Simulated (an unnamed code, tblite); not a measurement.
Li₄HN: GFN2-xTB, run from Python

These are simulated results from tblite 0.8.0, not measurements. The cell began as a measured structure and was relaxed with r2SCAN in plane waves (unnamed code). All runs are without spin polarisation.

It is tetragonal, I4_1/a (No. 88); conventional cell a = 4.832 Å, c = 9.832 Å, 9.56 Å³ an atom. Li has 1 H at 1.93 Å and 2 N at 2.01–2.06 Å; H has 4 Li at 1.93 Å; N has 8 Li at 2.01–2.06 Å.

tblite solves periodic systems at the zone centre alone, so the script builds a cluster of 2×2×1 conventional cells (96 atoms), which folds in a coarse mesh of k points.

The script, run.py:

```python
import json
from ase import Atoms
from ase.build import make_supercell
from ase.units import Bohr, GPa, Hartree
from tblite.interface import Calculator

atoms = Atoms(['Li', 'Li', 'Li', 'Li', 'Li', 'Li', 'Li', 'Li', 'H', 'H', 'N', 'N'],
              cell=[[-2.41594959, 2.41594959, 4.91599867], [2.41594959, -2.41594959, 4.91599867], [2.41594959, 2.41594959, -4.91599867]],
              scaled_positions=[[0.701451893, 0.599828015, 0.486434949], [0.349828015, 0.363393066, 0.398376122], [0.113393066, 0.215016944, 0.513565051], [0.965016944, 0.951451893, 0.601623878], [0.048548107, 0.650171985, 0.013565051], [0.400171985, 0.886606934, 0.101623878], [0.636606934, 0.034983056, 0.986434949], [0.784983056, 0.298548107, 0.898376122], [0.25, 0.75, 0.5], [0.5, 0.5, 0.0], [0.75, 0.25, 0.5], [0.0, 0.0, 0.0]],
              pbc=True)
cluster = make_supercell(atoms, [[0, 2, 2], [2, 0, 2], [1, 1, 0]])
calc = Calculator('GFN2-xTB', cluster.numbers, cluster.positions / Bohr, lattice=cluster.cell[:] / Bohr, periodic=cluster.pbc)
calc.set('temperature', 0.02 / Hartree)
calc.set('max-iter', 150)
res = calc.singlepoint()
levels = res.get('orbital-energies') * Hartree
nv = round(res.get('orbital-occupations').sum() / 2)
cells = len(cluster) // len(atoms)
out = {'energy_per_cell': res.get('energy') * Hartree / cells, 'homo': levels[nv - 1], 'lumo': levels[nv],
       'stress': (-res.get('virial') * Hartree / cluster.get_volume() / GPa).tolist(), 'charges': res.get('charges')[:len(atoms)].tolist(), 'electrons': 2 * nv / cells}
json.dump(out, open('results.json', 'w'))
for key, value in out.items():
    print(key, value)
```

Command: `python run.py`.

The log:

```
------------------------------------------------------------
  cycle        total energy    energy error   density error
------------------------------------------------------------
      1     -55.85331516615  -5.6874938E+01   4.7804446E-01
      2     -67.23998216862  -1.1386667E+01   4.6679312E-01
      3     -71.06599294700  -3.8260108E+00   7.8649558E-02
      4     -71.06818405864  -2.1911116E-03   5.7822650E-02
      5     -71.09741148217  -2.9227424E-02   4.4233669E-02
      6     -71.11345369361  -1.6042211E-02   5.4465132E-02
      7     -71.08043547816   3.3018215E-02   2.0692170E-02
      8     -71.08206516344  -1.6296853E-03   1.7225472E-02
      9     -71.08599431379  -3.9291503E-03   1.2227693E-02
     10     -71.08767165584  -1.6773421E-03   1.4440512E-02
     11     -71.07941352798   8.2581279E-03   1.7139166E-02
     12     -71.08477684158  -5.3633136E-03   9.3241320E-03
     13     -71.08576376001  -9.8691843E-04   5.7170571E-03
     14     -71.08575286207   1.0897934E-05   5.0876675E-03
     15     -71.08603924831  -2.8638624E-04   2.2579732E-03
     16     -71.08602504851   1.4199800E-05   2.3929079E-03
     17     -71.08610691979  -8.1871275E-05   2.0616923E-03
     18     -71.08608053609   2.6383699E-05   1.9955481E-03
     19     -71.08606072053   1.9815559E-05   1.0018682E-03
     20     -71.08608016092  -1.9440383E-05   7.3961626E-04
     21     -71.08607454552   5.6153919E-06   7.0538631E-04
     22     -71.08607248952   2.0560055E-06   3.4279917E-04
     23     -71.08607551595  -3.0264366E-06   1.6084531E-04
     24     -71.08607569785  -1.8189549E-07   1.6365368E-04
     25     -71.08607527422   4.2363116E-07   1.5874369E-04
     26     -71.08607543334  -1.5911792E-07   1.1301071E-04
     27     -71.08607563147  -1.9813736E-07   7.7189240E-05
     28     -71.08607557242   5.9051487E-08   7.8119185E-05
     29     -71.08607562314  -5.0714050E-08   4.5888220E-05
     30     -71.08607563691  -1.3778262E-08   4.0307714E-05
     31     -71.08607562725   9.6629549E-09   4.1207381E-05
     32     -71.08607564621  -1.8958005E-08   1.8991389E-05
------------------------------------------------------------

energy_per_cell -241.79383067079817
homo -11.812202728089428
lumo -11.084661168521297
stress [[8.215607015126972, 3.173938540142949e-06, -2.0683077315612575e-06], [3.173938539948406e-06, 8.215605171366306, -2.4923983071729433e-06], [-2.068307731715988e-06, -2.4923983073759377e-06, 5.36198763529637]]
charges [0.18011874343526582, 0.18013224009358228, 0.18012892199180824, 0.1801126446587921, 0.18010964955969286, 0.18011325737346398, 0.1801109142564464, 0.18012537078857901, -0.18623699187855114, -0.18622947701879555, -0.5341740774585493, -0.534194409637422]
electrons 20.0
```

The cycle table is in hartree for the whole cluster, and the lines after it are in eV (the energy for one cell). The printed stress is in GPa and positive in compression, and the pressure is its mean diagonal.

GFN2-xTB gives a gap of 0.73 eV. On the same cell, plane-wave PBE (unnamed code, 8×8×8 k points and the special points) gives a gap of 2.04 eV and r2SCAN a gap of 2.47 eV; on shared hosts these took about 8.7 and 18 core-seconds on the 12-atom cell. Semilocal gaps usually lie below measured ones. xTB was fitted to molecules, so gaps, charges and pressures of solids can be far off, and the gap also depends on the size of the cluster.

The same script was run on cells scaled at fixed shape and fractional coordinates:

```csv
volume (Å³/atom),energy (meV/atom),"pressure (GPa, positive in compression)",gap (eV)
8.42,82.8,16.77,1.04
8.99,33.0,11.33,0.87
9.56,0.0,7.26,0.73
10.14,-20.3,4.19,0.62
10.71,-31.0,1.89,0.53
```

The minimum lies beyond the largest of these volumes.

xTB was fitted mostly to molecules, and a small cluster samples few k points, so gaps, pressures and kinks along a curve can be far from a solid's.
